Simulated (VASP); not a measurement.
# GaN (a cell with a defect) in VASP: a series of runs

The runs below take GaN (a cell with a defect) through relaxation of the atoms, single point, with PBE, HSE06.

All numbers are computed with VASP 6.6.1; they aren't measurements. Logs are shortened: lines on timing, memory, paths and dates and some standing lists are left out, and cuts for length are marked.

## 1. Starting point

The cell holds a defect, 46 atoms: a = 8.302 Å, b = 8.302 Å, c = 8.302 Å, α = 84.34°, β = 84.34°, γ = 84.34°.

## 2. Relaxation of the atoms, PBE, collinear spin, ferromagnetic start

Input file INCAR:

```
  ALGO = Normal
  AMIX = 0.2
  AMIX_MAG = 0.8
  BMIX = 1E-4
  BMIX_MAG = 1E-4
  EDIFF = 1E-6
  EDIFFG = -0.025
  ENCUT = 450
  GGA = PE
  IBRION = 2
  ICORELEVEL = 1
  ISIF = 2
  ISMEAR = 0
  ISPIN = 2
  ISYM = 0
  LASPH = True
  LCHARG = False
  LORBIT = 11
  LREAL = Auto
  LUSENCCL = False
  LWAVE = False
  MAGMOM = 0 0 0 0 0 0 0 0 0 0 0 0 0 0 0 0 0 0 0 0 0 0 0 0 0 0 0 0 0 0 0 0 0 0.333333 0 0.333333 0.333333 0 0 0 0 0 0 0 0 0
  NELECT = 413.0
  NELM = 150
  NSW = 70
  PREC = Normal
  SIGMA = 0.01
```

Input file KPOINTS:

```
k-points
0
Monkhorst-Pack
  2 2 2
```

Input file POSCAR:

```
GaN
1.0
   -3.2177240000     -5.5732640000      5.2440550000
    6.4354500000      0.0000000000      5.2440550000
   -3.2177260000      5.5732640000      5.2440550000
Ga N
23 23
Direct
    0.6663953300      0.3330618300      0.9997288300
    0.9997286700      0.6663951700      0.3330621700
    0.6663953300      0.8330618300      0.4997288300
    0.9997286700      0.1663951700      0.8330621700
    0.1663953300      0.3330618300      0.4997288300
    0.4997286700      0.6663951700      0.8330621700
    0.8330620000      0.9997285000      0.1663955000
    0.3330620000      0.4997285000      0.1663955000
    0.3330620000      0.9997285000      0.6663955000
    0.1663953300      0.8330618300      0.9997288300
    0.4997286700      0.1663951700      0.3330621700
    0.6663953300      0.4997288300      0.3330618300
    0.4997286700      0.3330621700      0.6663951700
    0.8330620000      0.6663955000      0.9997285000
    0.4997286700      0.8330621700      0.1663951700
    0.8330620000      0.1663955000      0.4997285000
    0.9997286700      0.3330621700      0.1663951700
    0.3330620000      0.6663955000      0.4997285000
    0.6663953300      0.9997288300      0.8330618300
    0.1663953300      0.4997288300      0.8330618300
    0.1663953300      0.9997288300      0.3330618300
    0.9997286700      0.8330621700      0.6663951700
    0.3330620000      0.1663955000      0.9997285000
    0.6252713300      0.2919378300      0.4586048300
    0.4586046700      0.1252711700      0.7919381700
    0.7919380000      0.4586045000      0.1252715000
    0.4586046700      0.6252711700      0.2919381700
    0.7919380000      0.9586045000      0.6252715000
    0.9586046700      0.1252711700      0.2919381700
    0.2919380000      0.4586045000      0.6252715000
    0.6252713300      0.7919378300      0.9586048300
    0.1252713300      0.2919378300      0.9586048300
    0.1252713300      0.7919378300      0.4586048300
    0.9548105200      0.6193319400      0.7888487200
    0.2919380000      0.9586045000      0.1252715000
    0.7983083500      0.6326580200      0.4525846600
    0.6159190800      0.4517038800      0.8011848400
    0.9586046700      0.7919381700      0.1252711700
    0.6252713300      0.9586048300      0.2919378300
    0.1252713300      0.4586048300      0.2919378300
    0.4586046700      0.7919381700      0.6252711700
    0.7919380000      0.1252715000      0.9586045000
    0.2919380000      0.6252715000      0.9586045000
    0.2919380000      0.1252715000      0.4586045000
    0.1252713300      0.9586048300      0.7919378300
    0.4586046700      0.2919381700      0.1252711700
```

Potentials or basis: VASP PAW PBE potentials, release 64 (Ga_d, N).

Started as:

```
$ cat potpaw_PBE.64/Ga_d/POTCAR potpaw_PBE.64/N/POTCAR > POTCAR
$ mpirun -np 1 vasp_std > vasp.out
```

OUTCAR:

```text
AMIX = 0.2
   AMIX_MAG = 0.8
   EDIFF = 1E-6
   EDIFFG = -0.025
   ENCUT = 450
   GGA = PE
   IBRION = 2
   ISIF = 2
   ISMEAR = 0
   ISPIN = 2
   ISYM = 0
   LASPH = True
   LORBIT = 11
   LREAL = Auto
   NELECT = 413.0
   NELM = 150
   NSW = 70
   PREC = Normal

 ion  position               nearest neighbor table
   1  0.666  0.333  1.000-  37 1.90  42 1.97  46 1.97  26 1.98
   2  1.000  0.666  0.333-  36 1.89  40 1.97  38 1.97  33 1.98
   3  0.666  0.833  0.500-  36 1.95  41 1.97  39 1.97  28 1.98
   4  1.000  0.166  0.833-  45 1.97  42 1.97  32 1.98
   5  0.166  0.333  0.500-  44 1.97  40 1.97  30 1.98
   6  0.500  0.666  0.833-  43 1.97  41 1.97  37 1.97  31 1.98
   7  0.833  1.000  0.166-  38 1.97  39 1.97  42 1.97  29 1.98
   8  0.333  0.500  0.166-  46 1.97  40 1.97  43 1.97  27 1.98
   9  0.333  1.000  0.666-  41 1.97  45 1.97  44 1.97  25 1.98
  10  0.166  0.833  1.000-  43 1.97  38 1.97  45 1.97  35 1.98
  11  0.500  0.166  0.333-  39 1.97  44 1.97  46 1.97  24 1.98
  12  0.666  0.500  0.333-  27 1.97  26 1.97  24 1.97  36 2.02
  13  0.500  0.333  0.666-  37 1.94  30 1.97  24 1.97  25 1.97
  14  0.833  0.666  1.000-  31 1.97  26 1.97  38 1.98  34 1.99
  15  0.500  0.833  0.166-  35 1.97  31 1.97  27 1.97  39 1.98
  16  0.833  0.166  0.500-  24 1.97  29 1.97  28 1.97
  17  1.000  0.333  0.166-  26 1.97  32 1.97  29 1.97  40 1.98
[... 15 lines left out ...]
  33  0.125  0.792  0.459-  18 1.97  22 1.97  21 1.97   2 1.98
  34  0.955  0.619  0.789-  20 1.98  14 1.99  22 2.01
  35  0.292  0.959  0.125-  15 1.97  21 1.97  23 1.97  10 1.98
  36  0.798  0.633  0.453-   2 1.89   3 1.95  12 2.02
  37  0.616  0.452  0.801-   1 1.90  13 1.94   6 1.97
  38  0.959  0.792  0.125-   7 1.97  10 1.97   2 1.97  14 1.98
  39  0.625  0.959  0.292-  11 1.97   7 1.97   3 1.97  15 1.98
  40  0.125  0.459  0.292-   2 1.97   8 1.97   5 1.97  17 1.98
  41  0.459  0.792  0.625-   9 1.97   3 1.97   6 1.97  18 1.98
  42  0.792  0.125  0.959-   1 1.97   4 1.97   7 1.97  19 1.98
  43  0.292  0.625  0.959-  10 1.97   6 1.97   8 1.97  20 1.98
  44  0.292  0.125  0.459-   5 1.97  11 1.97   9 1.97  21 1.98
  45  0.125  0.959  0.792-   4 1.97   9 1.97  10 1.97  22 1.98
  46  0.459  0.292  0.125-   8 1.97   1 1.97  11 1.97  23 1.98

IMPORTANT INFORMATION: All symmetrisations will be switched off!
NOSYMM: (Re-)initialisation of all symmetry stuff for point group C_1.

----------------------------------------------------------------------------------------

                                     Primitive cell

  volume of cell :     564.2571

  direct lattice vectors                    reciprocal lattice vectors
    -3.217724000 -5.573264000  5.244055000    -0.051796430 -0.089714044  0.063564042
     6.435450000  0.000000000  5.244055000     0.103592859  0.000000019  0.063564042
    -3.217726000  5.573264000  5.244055000    -0.051796430  0.089714025  0.063564042

  length of vectors
     8.301513850  8.301513690  8.301514625     0.121539571  0.121539574  0.121539557

  position of ions in fractional coordinates (direct lattice)
     0.666395330  0.333061830  0.999728830
     0.999728670  0.666395170  0.333062170
     0.666395330  0.833061830  0.499728830
     0.999728670  0.166395170  0.833062170
     0.166395330  0.333061830  0.499728830
     0.499728670  0.666395170  0.833062170
[... 38 lines left out ...]
     0.125271330  0.958604830  0.791937830
     0.458604670  0.291938170  0.125271170

  ion indices of the primitive-cell ions
   primitive index   ion index
                 1           1
                 2           2
                 3           3
                 4           4
                 5           5
                 6           6
[... 38 lines left out ...]
                45          45
                46          46

----------------------------------------------------------------------------------------

 KPOINTS: k-points

Automatic generation of k-mesh.
 Grid dimensions read from file:
 generate k-points for:    2    2    2

 Generating k-lattice:

[... 37 lines left out ...]
  external PRESSURE =     -40.7571557 kB  Pullay stress =       0.0000000 kB
[... 221 lines left out ...]
  FREE ENERGIE OF THE ION-ELECTRON SYSTEM (eV)
  ---------------------------------------------------
  free  energy   TOTEN  =      -278.4922771430 eV

  energy  without entropy=     -278.4922771430  energy(sigma->0) =     -278.49227714

[... ionic steps 4 to 20 ...]

--------------------------------------- Ionic step       21  -------------------------------------------

 number of electron     413.0000175 magnetization       1.0000004

------------------------ aborting loop because EDIFF is reached ----------------------------------------
[... 155 lines left out ...]
--------------------------------------- Ionic step       23  -------------------------------------------

 number of electron     413.0000175 magnetization       1.0000004

 Free energy of the ion-electron system (eV)
  ---------------------------------------------------
  ext. energy  EPLUGINS =         0.00000000
  ---------------------------------------------------
  free energy    TOTEN  =      -279.15775928 eV

  energy without entropy =     -279.15775928  energy(sigma->0) =     -279.15775928

 the core state eigenenergies are
   1-  1s -10217.5159  2s  -1250.9139  2p  -1087.3711  3s   -137.2066  3p    -87.9517

   2-  1s -10217.4910  2s  -1250.8875  2p  -1087.3450  3s   -137.1796  3p    -87.9246

   3-  1s -10217.6137  2s  -1251.0099  2p  -1087.4675  3s   -137.2981  3p    -88.0430
[... 62 lines left out ...]
  45-  1s   -371.0198
  46-  1s   -370.7609

 E-fermi :   5.1857     XC(G=0): -11.1751

 val. band max:        5.1447963371   @ k =   0.2500  -0.2500   0.2500
 cond. band min:       5.2266884062   @ k =   0.2500  -0.2500   0.2500
 fundamental gap:      0.0818920691
 Fermi energy:         5.1856705888

 spin component 1

 k-point     1 :       0.2500    0.2500    0.2500
  band No.  band energies     occupation
      1     -11.1898      1.00000
      2     -10.9305      1.00000
      3     -10.8360      1.00000
      4     -10.7851      1.00000
      5     -10.7309      1.00000
      6     -10.6779      1.00000
[... 873 lines left out ...]
    217       9.5548      0.00000
    218       9.6306      0.00000
 Fermi energy:         5.1856705888

 spin component 2

 k-point     1 :       0.2500    0.2500    0.2500
  band No.  band energies     occupation
      1     -11.1811      1.00000
      2     -10.9277      1.00000
      3     -10.8320      1.00000
      4     -10.7788      1.00000
      5     -10.7272      1.00000
      6     -10.6725      1.00000
[... 873 lines left out ...]
    217       9.5740      0.00000
    218       9.6416      0.00000
 [bands above 218 left out]

------------------------ aborting loop because EDIFF is reached ----------------------------------------

  FORCE on cell =-STRESS in cart. coord.  units (eV):
  Direction    XX          YY          ZZ          XY          YZ          ZX
  --------------------------------------------------------------------------------------
  -------------------------------------------------------------------------------------
  Total       -4.6797685     -4.0101567     -5.1661960     -0.0047922      0.1671467     -0.4445556
  in kB      -13.2879482    -11.3866217    -14.6691325     -0.0136071      0.4746040     -1.2622915
  external PRESSURE =     -13.1145675 kB  Pullay stress =       0.0000000 kB
[... 61 lines left out ...]
  FREE ENERGIE OF THE ION-ELECTRON SYSTEM (eV)
  ---------------------------------------------------
  free  energy   TOTEN  =      -279.1577592778 eV

  energy  without entropy=     -279.1577592778  energy(sigma->0) =     -279.15775928

 reached required accuracy - stopping structural energy minimisation

 total charge

# of ion       s       p       d       tot
------------------------------------------
    1        0.782   0.875  10.172  11.829
    2        0.782   0.872  10.171  11.825
    3        0.787   0.864  10.167  11.818
    4        0.854   0.846  10.143  11.842
    5        0.854   0.847  10.144  11.845
    6        0.781   0.873  10.170  11.824
[... 38 lines left out ...]
   45        1.240   2.468   0.000   3.709
   46        1.234   2.484   0.000   3.717
--------------------------------------------------
tot         46.600  76.703 233.746 357.049

 magnetization (x)

# of ion       s       p       d       tot
------------------------------------------
    1       -0.002  -0.002   0.005   0.002
    2       -0.002  -0.001   0.005   0.002
    3       -0.002  -0.002   0.004  -0.000
    4       -0.000  -0.000   0.000  -0.001
    5       -0.000  -0.000  -0.000  -0.000
    6       -0.003  -0.003   0.006  -0.000
[... 38 lines left out ...]
   45        0.000   0.012   0.000   0.012
   46        0.000   0.014   0.000   0.014
--------------------------------------------------
tot          0.003   0.659   0.049   0.712
```

Wall time 1.7 h (1 × NVIDIA H100 80GB with 1 thread of AMD EPYC 7R13 (Zen 3), shared host); peak memory 1.7 GiB.

What came out:

```
Free energy                                           : -279.1578 eV
Energy gained by relaxing                             : 24.2 meV/atom
Ionic steps                                           : 23
Largest force after relaxing                          : 0.015 eV/Å
Net moment                                            : 1.00 μB per cell
Site moments                                          : Ga +0.00, -0.00; N +0.01, +0.00, -0.00, +0.20, +0.17, +0.03 μB
Valence electrons inside the program's atomic spheres : Ga 11.83, 11.82, 11.84, 11.85, 11.80, 11.81, 11.78; N 3.71, 3.72, 3.68, 3.69, 3.70
```

Forces on the atoms (eV/Å):
```
Ga   0.001 -0.005  0.003
Ga  -0.011 -0.001  0.001
Ga  -0.006 -0.002 -0.011
Ga   0.003  0.002 -0.002
Ga  -0.010 -0.003  0.010
Ga  -0.004  0.000 -0.002
Ga   0.000 -0.006  0.001
Ga  -0.006  0.003  0.003
Ga   0.008  0.002  0.001
Ga  -0.005  0.003  0.010
Ga   0.003  0.000 -0.006
Ga  -0.002 -0.001 -0.003
Ga   0.004 -0.003  0.001
Ga   0.001  0.004  0.001
Ga   0.003  0.008 -0.001
Ga   0.003 -0.004 -0.012
Ga  -0.001  0.000 -0.004
Ga   0.009 -0.004 -0.005
Ga  -0.001  0.004 -0.002
Ga  -0.006 -0.004  0.014
Ga   0.000 -0.006  0.005
Ga   0.000 -0.002  0.006
Ga   0.002  0.008  0.002
N   -0.002 -0.003 -0.012
N    0.000  0.005  0.000
N    0.001  0.001 -0.003
N    0.003 -0.009  0.002
N   -0.001  0.004  0.000
N   -0.001 -0.002 -0.007
N   -0.001  0.004  0.010
N    0.003  0.010  0.001
N    0.000 -0.004  0.002
N    0.008 -0.001 -0.006
N    0.004  0.007  0.007
N   -0.003 -0.007  0.004
N    0.005  0.001 -0.010
N    0.005 -0.001  0.003
N   -0.002  0.002 -0.001
N    0.000  0.001 -0.010
N    0.000  0.003 -0.006
N    0.002  0.002  0.007
N    0.003 -0.004  0.002
N   -0.006  0.006  0.008
N    0.002  0.000  0.003
N   -0.010 -0.001  0.003
N    0.001 -0.008 -0.006
```

The path:
| step | energy change (eV) | largest force (eV/Å) | pressure (GPa) |
| --- | --- | --- | --- |
| 1 | 0.0000 | 1.5334 | -4.08 |
| 2 | -0.4414 | 0.6945 | -3.57 |
| 3 | -0.4470 | 0.7051 | -3.47 |
| 4 | -0.5818 | 0.5773 | -3.05 |
| 5 | -0.6312 | 0.6285 | -2.60 |
| 6 | -0.7280 | 0.7292 | -2.29 |
| 7 | -0.9189 | 0.5387 | -1.36 |
| 8 | -0.9208 | 0.5979 | -1.20 |
| 9 | -0.9903 | 0.4531 | -0.91 |
| 10 | -0.9915 | 0.4779 | -0.88 |
| 11 | -1.0369 | 0.3250 | -0.97 |
| 12 | -1.0490 | 0.3898 | -1.03 |
| 13 | -1.0809 | 0.1892 | -1.10 |
| 14 | -1.0865 | 0.2050 | -1.13 |
| 15 | -1.0998 | 0.1055 | -1.20 |
| 16 | -1.1017 | 0.1449 | -1.23 |
| 17 | -1.1091 | 0.0696 | -1.30 |
| 18 | -1.1093 | 0.0875 | -1.31 |
| 19 | -1.1112 | 0.0507 | -1.32 |
| 20 | -1.1112 | 0.0503 | -1.32 |
| 21 | -1.1120 | 0.0254 | -1.32 |
| 22 | -1.1121 | 0.0318 | -1.32 |
| 23 | -1.1125 | 0.0155 | -1.31 |

Final structure:
```yaml
crystal:
  lattice:
    - [-3.21772, -5.57326, 5.24406]
    - [6.43545, 0.00000, 5.24406]
    - [-3.21773, 5.57326, 5.24406]
  atoms:
    - { symbol: Ga, position: [0.66776, 0.33817, 0.99815] }
    - { symbol: Ga, position: [0.99635, 0.66819, 0.33764] }
    - { symbol: Ga, position: [0.66560, 0.82178, 0.50357] }
    - { symbol: Ga, position: [0.00629, 0.14503, 0.87224] }
    - { symbol: Ga, position: [0.20355, 0.34388, 0.47572] }
    - { symbol: Ga, position: [0.50453, 0.66551, 0.83211] }
    - { symbol: Ga, position: [0.82919, 0.99234, 0.16629] }
    - { symbol: Ga, position: [0.33696, 0.50373, 0.15998] }
    - { symbol: Ga, position: [0.33475, 0.00141, 0.66759] }
    - { symbol: Ga, position: [0.16661, 0.82825, 0.99943] }
    - { symbol: Ga, position: [0.49661, 0.16647, 0.32874] }
    - { symbol: Ga, position: [0.66874, 0.50363, 0.33484] }
    - { symbol: Ga, position: [0.50566, 0.33565, 0.67182] }
    - { symbol: Ga, position: [0.83312, 0.66428, 0.99702] }
    - { symbol: Ga, position: [0.49891, 0.83239, 0.16695] }
    - { symbol: Ga, position: [0.80363, 0.14140, 0.47457] }
    - { symbol: Ga, position: [0.99652, 0.33764, 0.16807] }
    - { symbol: Ga, position: [0.33297, 0.67095, 0.49971] }
    - { symbol: Ga, position: [0.66426, 0.99847, 0.83374] }
    - { symbol: Ga, position: [0.16228, 0.50147, 0.83031] }
    - { symbol: Ga, position: [0.16453, 0.99750, 0.33154] }
    - { symbol: Ga, position: [0.99793, 0.82792, 0.66587] }
    - { symbol: Ga, position: [0.33735, 0.16632, 0.99963] }
    - { symbol: N, position: [0.62064, 0.29442, 0.45848] }
    - { symbol: N, position: [0.45935, 0.12574, 0.79149] }
    - { symbol: N, position: [0.79140, 0.45837, 0.12649] }
    - { symbol: N, position: [0.45693, 0.62540, 0.29269] }
    - { symbol: N, position: [0.79160, 0.95833, 0.62750] }
    - { symbol: N, position: [0.95823, 0.12676, 0.29097] }
    - { symbol: N, position: [0.29285, 0.45897, 0.62455] }
    - { symbol: N, position: [0.62547, 0.79335, 0.96056] }
    - { symbol: N, position: [0.12604, 0.29251, 0.96063] }
    - { symbol: N, position: [0.12538, 0.79361, 0.45897] }
    - { symbol: N, position: [0.96807, 0.63500, 0.80204] }
    - { symbol: N, position: [0.29094, 0.95941, 0.12443] }
    - { symbol: N, position: [0.79073, 0.63154, 0.44617] }
    - { symbol: N, position: [0.61231, 0.45709, 0.80226] }
    - { symbol: N, position: [0.95972, 0.79249, 0.12560] }
    - { symbol: N, position: [0.62355, 0.96106, 0.29616] }
    - { symbol: N, position: [0.12490, 0.46127, 0.28941] }
    - { symbol: N, position: [0.45665, 0.79386, 0.62692] }
    - { symbol: N, position: [0.78944, 0.12566, 0.95919] }
    - { symbol: N, position: [0.29256, 0.62544, 0.95553] }
    - { symbol: N, position: [0.28765, 0.12497, 0.45908] }
    - { symbol: N, position: [0.12513, 0.96246, 0.78788] }
    - { symbol: N, position: [0.45791, 0.29277, 0.12597] }
```

Levels at points of the mesh, in eV from the valence-band top:
Spin up:
| k point | band 205 | band 206 | band 207 | band 208 | band 209 | band 210 |
| --- | --- | --- | --- | --- | --- | --- |
| (0.25, 0.25, 0.25) | -0.83 | -0.58 | -0.42 | 1.15 | 2.28 | 3.08 |
Spin down:
```
           k point  band 203  band 204  band 205  band 206  band 207  band 208  band 209  band 210
(0.25, 0.25, 0.25)     -0.95     -0.87     -0.59     -0.01      0.08      1.16      2.30      3.09
```

Core levels (eV, on the scale of the bands):
```tsv
atom	levels
1 Ga	1s -10217.5, 2s -1250.9, 2p -1087.4, 3s -137.2, 3p -88.0
2 Ga	1s -10217.5, 2s -1250.9, 2p -1087.3, 3s -137.2, 3p -87.9
3 Ga	1s -10217.6, 2s -1251.0, 2p -1087.5, 3s -137.3, 3p -88.0
4 Ga	1s -10218.7, 2s -1252.1, 2p -1088.6, 3s -138.3, 3p -89.1
5 Ga	1s -10218.7, 2s -1252.1, 2p -1088.6, 3s -138.3, 3p -89.1
6 Ga	1s -10217.4, 2s -1250.8, 2p -1087.3, 3s -137.1, 3p -87.9
```

Caveat: the cell is charged against a uniform background, so pressure and absolute levels hang on convention; the cutoff is under 1.25 times the usual one of these potentials, so pressure, stress and relaxed cells hold a basis-set (Pulay) error.

[end of part 1 of 2]
